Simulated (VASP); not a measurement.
MgZnO2, 4 atoms in the cell. The structure is trigonal, space group P3m1 (No. 156). The conventional cell has a = 3.306 Å, b = 3.306 Å, c = 5.209 Å, α = 90.00°, β = 90.00°, γ = 120.00°. Mg (site symmetry 3m) is surrounded by 4 O at 1.99 to 2.01 Å. Zn (site symmetry 3m) is surrounded by 4 O at 2.01 Å. O (site symmetry 3m) has 3 Zn at 2.01 Å and 1 Mg at 2.01 Å as nearest neighbours. O (site symmetry 3m) has 3 Mg at 1.99 Å and 1 Zn at 2.01 Å as nearest neighbours. The cell comes from a database or a generator and needn't be the stable form of this composition.

* Program: VASP 6.6.1
* Task: single point
* Functional: PBE
* Potentials or basis: VASP PAW PBE potentials, release 64 (Mg, Zn, O)
* Cutoff: 520 eV
* k mesh: 6 × 6 × 4
* Occupations: gaussian, width 0.1 eV
* Spin: no spin polarisation
* Dipole correction: no
* Further INCAR settings: ALGO = Normal; EDIFF = 1e-07; NBANDS = 21

Potentials or basis: VASP PAW PBE potentials, release 64 (Mg, Zn, O).

Launch:

```bash
$ cat potpaw_PBE.64/Mg/POTCAR potpaw_PBE.64/Zn/POTCAR potpaw_PBE.64/O/POTCAR > POTCAR
$ mpirun -np 1 vasp_std > vasp.out
```

Hardware: 1 thread of Intel(R) Xeon(R) Platinum 8488C (Sapphire Rapids) (shared host).

How long does it take, and how much memory?

It took 20 s on 1 thread of Intel(R) Xeon(R) Platinum 8488C (Sapphire Rapids), with other jobs on the host, peak memory 0.18 GiB. Counts: scf iterations 16, k points 24.
